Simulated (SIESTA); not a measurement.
Crystal: TiP.

```xyz
4
Lattice="4.2339 0.0000 0.0000 -2.1170 3.6667 0.0000 0.0000 0.0000 4.8709" Properties=species:S:1:pos:R:3 pbc="T T T"
Ti    0.0000    2.4444    1.2177
Ti    2.1170    1.2222    3.6532
P     2.1170    1.2222    1.2177
P     0.0000    2.4444    3.6532
```

The cell comes from a database or a generator and needn't be the stable form of this composition.

Base run:

- Program: SIESTA 5.4.2
- Functional: PBEsol
- Potentials or basis: PseudoDojo 0.4 standard (PBEsol files)
- Basis: DZP (energy shift 0.003 Ry; two zetas on semicore shells)
- Grid cutoff: 800 Ry
- Energy shift: 0.003 Ry
- k mesh: 7 × 7 × 6
- Occupations: fermi-dirac, width 0.05 eV
- Spin: no spin polarisation

Its results: band gap on the k mesh none (metal or under the smearing width); pressure -2.8 GPa.

Question: The run is repeated on the same cell with these changes: functional from PBEsol to LDA; potentials or basis from PseudoDojo 0.4 standard (PBEsol files) to PseudoDojo 0.4 standard (LDA files). What comes out?

Answer: Band gap on the k mesh none (metal or under the smearing width); pressure -5.6 GPa.

Caveats: the basis of atomic orbitals isn't converged, which shifts pressures, moduli and gaps.

Not every run made on this cell is shown here.

Wall times with 4 atoms in the input: PBEsol band structure, 61 s on one thread of AMD EPYC 9R45 (Zen 5); LDA band structure, 2.4 min on one thread of Intel Xeon Platinum 8259CL (Skylake/Cascade Lake). Launch command: `siesta < TiP.fdf > TiP.out 2>&1`. This isn't a like-for-like benchmark. The hosts were shared with other jobs, which can slow a run.
